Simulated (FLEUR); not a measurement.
## TlCl under changes of volume

One of the cells (28.179 Å³/atom); the others are scaled copies at fixed shape and fractional positions:

```
CELL_PARAMETERS angstrom
3.83400 0.00000 0.00000
0.00000 3.83400 0.00000
0.00000 0.00000 3.83400
ATOMIC_POSITIONS crystal
Tl 0.00000 0.00000 0.00000
Cl 0.50000 0.50000 0.50000
```

```yaml
Program: FLEUR MaX-R8.1 (patched build s14)
Functional: PBE
Potentials_or_basis: all-electron
Basis: FLAPW
Kmax: 3.8 1/bohr
k_mesh: 7 × 7 × 7
Occupations: fermi-dirac, width 0.05 eV
Spin: no spin polarisation
```

```csv
volume (Å³/atom),energy over the lowest point (meV/atom),gap on the mesh (eV)
26.488,29.23,2.46
27.052,18.87,2.49
27.615,11.12,2.51
28.179,?,?
28.743,1.97,2.57
29.306,0.21,2.59
29.870,0.00,2.61
```

Q: What does the run at 28.179 Å³/atom give?

A: Energy over the lowest point 5.57 meV/atom; gap on the mesh 2.54 eV.

Worked out: A Birch-Murnaghan fit of order 3 (a polynomial in V^(-2/3)) to the other rows has its minimum at 29.66 Å³/atom with B0 = V·E''(V) = 22 GPa and B' = 5.2. It gives 5.54 meV/atom at 28.179 Å³/atom, against the run's 5.57. A straight line through the other rows of the gap, of slope 1.27 eV per unit of ln V (its deformation potential), gives 2.54 eV, against the run's 2.54.

Energies are extrapolated to zero smearing.

Caveats: spin-orbit coupling is left out, which as a rule narrows the gap of such compounds by several tenths of an eV; an odd mesh through Γ misses points on the zone boundary, where band edges often lie.

Time and hardware: 7 timed runs behind this (PBE equation of state; inputs of 2 atoms) took 14 to 19 s of wall time each (median 18 s), on one thread of Intel Xeon Platinum 8581C (Emerald Rapids). Launch command: `inpgen -f crystal.txt -profile fastHighL; fleur`. The hosts were shared with other jobs.
